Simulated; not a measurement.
A crystal relaxed with r2SCAN in a plane-wave code has space group P-3m1 (No. 164) and a = 4.288 Å, c = 7.041 Å.

```
atom  site       x       y       z
  Ca    1a  0.0000  0.0000  0.0000
  Xx    2d  0.3333  0.6667  0.6382
   P    2d  0.3333  0.6667  0.2408
```

r2SCAN gives a direct gap of 1.34 eV at Γ. HSE06 gives a direct gap of 1.60 eV at Γ. With PBE the gap is 0.87 eV and direct, at Γ. Meshes: r2SCAN 12×12×4, HSE06 6×6×2, PBE 12×12×4. r2SCAN's ε∞ is 10.0 along x and y, 9.6 along z.

Task: Which element is Xx?
A. Cd
B. Mg
C. Hg
D. Zn

Result: A. Xx is Cd: a 5-atom cell of CaCd2P2 started from a crystallographic database. Ca has 6 P at 3.00 Å; Cd has 4 P at 2.62–2.80 Å; P has 4 Cd at 2.62–2.80 Å and 3 Ca at 3.00 Å.

Calculated for a static, non-magnetic cell.

Spin-orbit coupling is left out.

The meshes of the hybrids are coarse, so their gaps aren't converged to the digits shown.

Timing: 8 timed runs behind this (inputs of 5 atoms) took 5.2 s to 4.4 min of wall time each (median 17 s), on 2 threads of AMD EPYC 7R13 (Zen 3), plus one NVIDIA H100 GPU for 2 of the runs. The hosts were shared with other jobs. The program was a development build.
